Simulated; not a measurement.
## Na2MoO4 — Na-23 nuclear quadrupole resonance

Cell: a computed structure from the Materials Project (it need not be an observed phase), atoms as given.

```xyz
14
Lattice="0.0000 4.5156 4.5156 4.5156 0.0000 4.5156 4.5156 4.5156 0.0000" Properties=species:S:1:pos:R:3 pbc="T T T"
Na    1.1289    1.1289    1.1289
Na    1.1289    3.3867    3.3867
Na    3.3867    3.3867    1.1289
Na    3.3867    1.1289    3.3867
Mo    4.5156    4.5156    4.5156
Mo    6.7735    6.7735    6.7735
O     7.7967    7.7967    7.7967
O     3.4924    5.5389    5.5389
O     5.5389    5.5389    3.4924
O     5.5389    3.4924    5.5389
O     5.7502    5.7502    7.7967
O     5.7502    7.7967    5.7502
O     3.4924    3.4924    3.4924
O     7.7967    5.7502    5.7502
```

Sites (sets of like atoms) are named by element and the number of their first atom in this list.

Method: Kohn–Sham DFT, r2SCAN, plane waves and PAW, scalar-relativistic, 500 eV cutoff, Γ-centred 5×5×5 k-points, Fermi–Dirac smearing 0.02 eV.

Na-23: I = 3/2, Q = 104.0 mb (year-2017 value). Static lattice, zero field.

(1) At which frequencies do the Na-23 NQR lines lie?

Results:

(1) For I = 3/2 there is one line, ν = (|C_Q|/2)(1 + η²/3)^½.

```tsv
site	atoms	V_zz (10²¹ V/m²)	C_Q (MHz)	η	line frequencies (MHz)
Na	1, 2, 3, 4	1.00	2.52	0.00	1.26
```

An axis of threefold or higher order runs through Na, so V_zz lies along it and η is zero.

Time and hardware: a run of the calculation behind this (14 atoms in its input) needed 12 s of wall time on one thread of Intel Xeon 6975P-C (Granite Rapids), with a peak memory of 1 GiB. Command: `dft run input.yaml --threads 1 --pin off --max-ram 2560MiB --backend cpu --events-out ev --progress --plain --runs-dir out`. The host was shared, so the time is rough. The program was a development build.
